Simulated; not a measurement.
**ZnNi3C: single point with PBE**

The system is ZnNi3C.

```
Zn Ni C
1.0
     3.76625    0.00000    0.00000
     0.00000    3.76625    0.00000
     0.00000    0.00000    3.76625
Zn Ni C
1 3 1
Direct
  0.00000 0.00000 0.00000
  0.50000 0.00000 0.50000
  0.50000 0.50000 0.00000
  0.00000 0.50000 0.50000
  0.50000 0.50000 0.50000
```

The cell comes from a database or a generator and needn't be the stable form of this composition.

```yaml
Program: an electronic-structure code
Task: single point
Functional: PBE
Potentials_or_basis: built-in PAW
Cutoff: "420 eV (not typed: the program's choice for these potentials)"
k_mesh: 6 × 6 × 6
Occupations: fermi-dirac, width 0.05 eV
Spin: collinear spin, program default start
Fixed_moment: 0 μB
```

The pressure is 0.8 GPa, the net moment is 0.00 μB per cell and the absolute moment is 0.00 μB per cell.

Run time: 2.5 s on 2 threads of Arm Neoverse V1, with other jobs on the host, peak memory 0.37 GiB.

Caveat: the total moment is fixed, so each spin has its own Fermi level; the thresholds are loose for stress.
